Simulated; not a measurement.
The system is WO3.

```xyz
4
Lattice="3.8062 0.0000 0.0000 0.0000 3.8062 0.0000 0.0000 0.0000 3.8062" Properties=species:S:1:pos:R:3 pbc="T T T"
W     0.0000    0.0000    0.0000
O     1.9031    0.0000    0.0000
O     0.0000    1.9031    0.0000
O     0.0000    0.0000    1.9031
```

The cell comes from a database or a generator and needn't be the stable form of this composition.

Program: an electronic-structure code. Alike in all runs: task band structure; potentials or basis built-in PAW; cell as given; smearing fermi-dirac 0.05 eV.

Task: Order these runs on this cell by their band gap on the k mesh, lowest first.
A. level revPBE; spin off; k mesh 7 × 7 × 7; cutoff (eV) 420
B. level PBEsol; spin SOC, no magnetisation; k mesh 5 × 5 × 5; cutoff (eV) 420
C. level r2SCAN; spin off; k mesh 7 × 7 × 7; cutoff (eV) 500

Result: B (0.50 eV), A (0.74 eV), C (0.99 eV).

Caveats: the k mesh misses the band edges, so the gap on the mesh is wider than the one along the path; spin-orbit coupling is left out, which moves the levels of the heavy elements (some runs).

Runs at the PBE level aren't shown here.

Wall-clock times with 4 atoms in the input: revPBE band structure, 4.7 s; r2SCAN band structure, 5.9 s; PBEsol band structure with spin-orbit coupling, 27 s. They ran on one thread of Intel Xeon at 2.3 GHz. Each time covers all that its run computed. The hosts were shared, so the times are rough. The program was a development build.
